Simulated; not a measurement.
**Sn4Au (Ccce): electronic heat capacity and spin susceptibility from the density of states**

Theory: DFT PBE, scalar-relativistic, plane waves, PAW.

Settings: cutoff 420 eV, Γ-centred mesh 6×6×6 on the computed 10-atom cell, Gaussian smearing of 0.10 eV; no spin polarisation.

Relaxed cell: Ccce, a = 6.660 Å, b = 11.995 Å, c = 6.610 Å, α = 90.00°, β = 90.00°, γ = 90.00°, 10 atoms in the primitive cell. Whether it is the stable form of this composition wasn't checked.

The density of states at the Fermi level is 5.425 states/eV in the cell of 10 atoms (2 formula units; both spins, tetrahedra on a 9×9×9 mesh).

Problem. What Sommerfeld coefficient and Pauli susceptibility does this give?

Solution. Per formula unit N(E_F) = 2.712 states/eV. γ = (π²/3) k_B² N(E_F) N_A = 2.357 mJ/(mol K²) per state/eV, so γ = 6.4 mJ/(mol K²), a mole of formula units. χ_P = μ_B² N(E_F) N_A = 3.23×10⁻⁵ emu/mol per state/eV gives 8.8×10⁻⁵ emu/mol. This is the bare band result: a measured γ of the same phase is as a rule larger by a factor 1 + λ from phonons and spin fluctuations, the spin part of χ is larger by the Stoner factor, and a measured χ also holds orbital and core terms. N(E_F) at one energy is sensitive to the mesh where the density of states has sharp peaks.

Spin-orbit coupling is left out, which matters for the bands of heavy elements.

Cost: 1 run of about 17 core-minutes, on Arm Neoverse V2 (shared hosts).